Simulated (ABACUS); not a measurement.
# HfS2 (P-3m1) in ABACUS: equation of state, part 2 of 2

ABACUS 3.10.1.

## Step 6: Equation of state, PBEsol, 23.62 Å³/atom (volume scaled by 1.02)

Input file INPUT:

```
INPUT_PARAMETERS
suffix              HfS2
calculation         scf
basis_type          pw
pseudo_dir          ./
symmetry            1
dft_functional      pbesol
ecutwfc             58
pseudo_rcut         7
nspin               1
nbands              16
ks_solver           dav
smearing_method     fd
smearing_sigma      0.00367493
scf_thr             1e-08
scf_nmax            100
mixing_type         broyden
mixing_beta         0.7
cal_force           1
cal_stress          1
kpar                4
```

Input file STRU:

```
ATOMIC_SPECIES
Hf 178.4900 Hf.upf
S 32.0600 S.upf

LATTICE_CONSTANT
1.8897261246

LATTICE_VECTORS
3.6637686188 0.0000000000 0.0000000000
-1.8318843094 3.1729166974 0.0000000000
0.0000000000 0.0000000000 6.0956667015

ATOMIC_POSITIONS
Direct

Hf
0.0
1
0.0000000000 0.0000000000 0.0000000000 1 1 1

S
0.0
2
0.3333333333 0.6666666667 0.2360479500 1 1 1
0.6666666667 0.3333333333 0.7639520500 1 1 1
```

Input file KPT:

```
K_POINTS
0
Gamma
8 8 5 0 0 0
```

Potentials or basis: PseudoDojo NC SR 0.4.1 PBEsol standard, plane waves.

Launch:

```bash
$ OMP_NUM_THREADS=1 mpirun -np 4 abacus > log
```

running log:

```text
ABACUS v3.10.1

               Atomic-orbital Based Ab-initio Computation at UStc

 ------------------------------------------------------------------------------------

 READING GENERAL INFORMATION
                           global_out_dir = OUT.HfS2/
                           global_in_card = INPUT
                               pseudo_dir = ./
                              orbital_dir =
                                    DSIZE = 4
                                    GSIZE = 1

 READING UNITCELL INFORMATION
                                    ntype = 2
                  lattice constant (Bohr) = 1.88973
              lattice constant (Angstrom) = 1

 READING ATOM TYPE 1
                               atom label = Hf
                      L=0, number of zeta = 1
                      L=1, number of zeta = 1
                      L=2, number of zeta = 1
             number of atom for this type = 1

 READING ATOM TYPE 2
                               atom label = S
                      L=0, number of zeta = 1
                      L=1, number of zeta = 1
                      L=2, number of zeta = 1
             number of atom for this type = 2

                        TOTAL ATOM NUMBER = 3
DIRECT COORDINATES
    atom                   x                   y                   z     mag                  vx                  vy                  vz
taud_Hf1            0.0000000000        0.0000000000        0.0000000000  0.0000        0.0000000000        0.0000000000        0.0000000000
taud_S1            0.3333333333        0.6666666667        0.2360479500  0.0000        0.0000000000        0.0000000000        0.0000000000
taud_S2            0.6666666667        0.3333333333        0.7639520500  0.0000        0.0000000000        0.0000000000        0.0000000000

                          Volume (Bohr^3) = 478.194
                             Volume (A^3) = 70.861

 Lattice vectors: (Cartesian coordinate: in unit of a_0)
             +3.66377                  +0                  +0
             -1.83188            +3.17292                  +0
                   +0                  +0            +6.09567
 Reciprocal vectors: (Cartesian coordinate: in unit of 2 pi/a_0)
            +0.272943           +0.157584                  -0
                   -0           +0.315167                  -0
[... 247 lines left out ...]
 hsover_error=0.24 > DRHO=0.232218
 Origin diag ethr = 0.01
 New diag ethr = 0.000967576

 Density error is 0.233955753679
                          Error Threshold = 0.000967575519456
----------------------------------------------------------
     Energy           Rydberg                 eV
----------------------------------------------------------
 E_KohnSham     -157.1058521948      -2137.5347789945
 E_Harris       -158.8979119698      -2161.9170030921
 E_Fermi        0.4951772209         6.7372317236
----------------------------------------------------------
[... 75 lines left out ...]
 Density error is 3.52625638564e-09
                          Error Threshold = 3.35430074129e-09
----------------------------------------------------------
     Energy           Rydberg                 eV
----------------------------------------------------------
 E_KohnSham     -157.1802889019      -2138.5475423518
 E_KS(sigma->0) -157.1802888759      -2138.5475419983
 E_Harris       -157.1800617093      -2138.5444512378
 E_band         -16.8884085437       -229.7785863458
 E_one_elec     -61.0367669229       -830.4478176490
 E_Hartree      37.2205465170        506.4115153047
 E_xc           -40.8599558206       -555.9282191887
 E_Ewald        -92.5041126234       -1258.5830201117
 E_entropy(-TS) -0.0000000520        -0.0000007070
 E_descf        0.0000000000         0.0000000000
 E_exx          0.0000000000         0.0000000000
 E_Fermi        0.5124551571         6.9723101058
----------------------------------------------------------

 charge density convergence is achieved
 final etot is -2138.5475424 eV
 EFERMI = 6.9723101058 eV

 STATE ENERGY(eV) AND OCCUPATIONS    NSPIN == 1
 1/10 kpoint (Cartesian) = 0.0000 0.0000 0.0000 (3597 pws)
       1       -55.6378     0.00625000
       2       -24.2709     0.00625000
       3       -24.1684     0.00625000
       4       -24.1684     0.00625000
       5       -6.49678     0.00625000
       6       -4.88723     0.00625000
[... 8 lines left out ...]
      15        9.01875    1.04897e-20
      16        11.6129    3.07889e-43
[... 76 lines left out ...]
       3       -24.2361      0.0375000
       4       -24.1873      0.0375000
       5       -6.00905      0.0375000
       6       -4.95591      0.0375000
[... 8 lines left out ...]
      15        9.86929    2.57736e-27
      16        11.4495    4.85224e-41

[... levels at 4 further k points ...]

------------------------------------------------------------------------------------------
 TOTAL-FORCE (eV/Angstrom)
------------------------------------------------------------------------------------------
                       Hf1         0.0000000000         0.0000000000         0.0000000000
                        S1         0.0000000000         0.0000000000        -0.2731946325
                        S2         0.0000000000         0.0000000000         0.2731946325
------------------------------------------------------------------------------------------

----------------------------------------------------------------
 TOTAL-STRESS (KBAR)
----------------------------------------------------------------
       -40.1568355812        -0.0000000000        -0.0000000000
        -0.0000000000       -40.1568355830         0.0000000000
         0.0000000000         0.0000000000       -20.8303209041
----------------------------------------------------------------
 TOTAL-PRESSURE: -33.714664 KBAR

 --------------------------------------------
 !FINAL_ETOT_IS -2138.5475423517614217 eV
 --------------------------------------------
```

stdout:

```text
ABACUS v3.10.1
4,Local thread limit: 96

               Atomic-orbital Based Ab-initio Computation at UStc

[... 36 lines left out ...]
 TOTAL-STRESS (KBAR)
----------------------------------------------------------------
       -40.1568355812        -0.0000000000        -0.0000000000
        -0.0000000000       -40.1568355830         0.0000000000
         0.0000000000         0.0000000000       -20.8303209041
----------------------------------------------------------------
 TOTAL-PRESSURE: -33.714664 KBAR
```

What came out:

```
Free energy            : -2138.5475 eV
Pressure               : -3.4 GPa
Largest force          : 0.273 eV/Å
Band gap on the k mesh : 1.16 eV, indirect (least direct gap 1.87 eV)
```

Caveat: spin-orbit coupling is left out, which moves the levels of the heavy elements; an odd mesh through Γ misses points on the zone boundary, where band edges often lie; this functional lacks dispersion, which binds the layers, so the pressure and a relaxed spacing across them are unreliable.

## Step 7: Equation of state, PBEsol, 24.08 Å³/atom (volume scaled by 1.04)

INPUT is that of step 6.

STRU: that of step 6 with these lines changed.

```diff
@@ -8,5 +8,5 @@
 LATTICE_VECTORS
-3.6637686188 0.0000000000 0.0000000000
--1.8318843094 3.1729166974 0.0000000000
-0.0000000000 0.0000000000 6.0956667015
+3.6875599907 0.0000000000 0.0000000000
+-1.8437799954 3.1935206299 0.0000000000
+0.0000000000 0.0000000000 6.1352500619
```

KPT is that of step 6.

Launch:

```bash
$ OMP_NUM_THREADS=1 mpirun -np 4 abacus > log
```

It converged, with:

```yaml
Free_energy: -2138.5115 eV
Pressure: -4.9 GPa
Largest_force: 0.489 eV/Å
Band_gap_on_the_k_mesh: 1.18 eV, indirect (least direct gap 1.87 eV)
```

Caveat: spin-orbit coupling is left out, which moves the levels of the heavy elements; an odd mesh through Γ misses points on the zone boundary, where band edges often lie; this functional lacks dispersion, which binds the layers, so the pressure and a relaxed spacing across them are unreliable.

## Step 8: Equation of state, PBEsol, 24.55 Å³/atom (volume scaled by 1.06)

INPUT is that of step 7.

STRU: that of step 7 with these lines changed.

```diff
@@ -8,5 +8,5 @@
 LATTICE_VECTORS
-3.6875599907 0.0000000000 0.0000000000
--1.8437799954 3.1935206299 0.0000000000
-0.0000000000 0.0000000000 6.1352500619
+3.7110482672 0.0000000000 0.0000000000
+-1.8555241336 3.2138620741 0.0000000000
+0.0000000000 0.0000000000 6.1743291414
```

KPT is that of step 7.

Launch:

```bash
$ OMP_NUM_THREADS=1 mpirun -np 4 abacus > log
```

The run converged. Its results:

| Property | Result |
| --- | --- |
| Free energy | -2138.4626 eV |
| Pressure | -6.3 GPa |
| Largest force | 0.691 eV/Å |
| Band gap on the k mesh | 1.19 eV, indirect (least direct gap 1.87 eV) |

Caveat: spin-orbit coupling is left out, which moves the levels of the heavy elements; an odd mesh through Γ misses points on the zone boundary, where band edges often lie; this functional lacks dispersion, which binds the layers, so the pressure and a relaxed spacing across them are unreliable.

## Step 9: Equation of state, PBEsol

Potentials or basis: PseudoDojo NC SR 0.4.1 PBEsol standard, plane waves.

This step only gathers the single runs of the series.

What came out:

| Item | Value |
| --- | --- |
| Equilibrium volume | 22.76 Å³/atom |
| Bulk modulus at fixed shape and positions | 98 GPa |
| Pressure derivative of the bulk modulus | 4.1 |

Energy against volume, from the lowest point:
```csv
volume (Å³/atom),energy (meV/atom)
21.768,14.20
22.231,3.86
22.694,0.00
23.157,1.98
23.620,9.24
24.084,21.25
24.547,37.56
```

Caveat: the cell was scaled at fixed shape and fractional positions, which overstates the stiffness of a crystal with free parameters, most of all of layers and chains; this functional lacks dispersion, which binds the layers, so the pressure and a relaxed spacing across them are unreliable. Spin-orbit coupling is left out, which matters for the levels of Hf.
